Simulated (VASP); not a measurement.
Wanted: the native input for a VASP 6.6.1 run.

* Task: single point
* Functional: PBE
* Dispersion: D3(BJ)
* Potentials or basis: VASP PAW PBE potentials, release 64 (Co, H)
* Cutoff: 520 eV
* k mesh: 26 × 26 × 26
* Occupations: gaussian, width 0.1 eV
* Spin: collinear spin, typed start
* Starting moments: [1.27, 0.0] μB
* Dipole correction: no
* Further INCAR settings: ALGO = Normal; EDIFF = 1e-07; NBANDS = 16

The structure of CoH lies in POSCAR:

```
CoH
1.0
    0.0000000000      1.8303520409      1.8303520409
    1.8303520409      0.0000000000      1.8303520409
    1.8303520409      1.8303520409      0.0000000000
Co H
1 1
Direct
    0.0000000000      0.0000000000      0.0000000000
    0.5000000000      0.5000000000      0.5000000000
```

The cell comes from a database or a generator and needn't be the stable form of this composition.

One way to write it, as run:

INCAR

```
SYSTEM = CoH
PREC = Accurate
ENCUT = 520
EDIFF = 1E-7
ISMEAR = 0
SIGMA = 0.1
LREAL = .FALSE.
LASPH = .TRUE.
NELM = 150
ALGO = Normal
ISIF = 2
LWAVE = .FALSE.
LCHARG = .FALSE.
ISPIN = 2
MAGMOM = 1.27 0
LORBIT = 11
LMAXMIX = 4
GGA = PE
IVDW = 12
NBANDS = 16
```

KPOINTS

```
regular mesh
0
G
  26 26 26
  0 0 0
```

Potentials or basis: VASP PAW PBE potentials, release 64 (Co, H).

Command:

```bash
$ cat potpaw_PBE.64/Co/POTCAR potpaw_PBE.64/H/POTCAR > POTCAR
$ mpirun -np 1 vasp_std > vasp.out
```

It gave:

```
Pressure                                              : -0.4 GPa
Band gap on the k mesh                                : none (metal or under the smearing width)
Net moment                                            : 1.15 μB per cell
Site moments                                          : Co +1.18; H -0.01 μB
Valence electrons inside the program's atomic spheres : Co 8.42; H 0.56
Dispersion energy per atom                            : -0.281 eV
```

Caveat: pairwise dispersion overbinds metals, which lowers pressure and volume.

It took 3.7 min on 1 thread of Intel(R) Xeon(R) Platinum 8259CL CPU @ 2.50GHz (Skylake/Cascade Lake), on a shared host, peak memory 0.27 GiB.
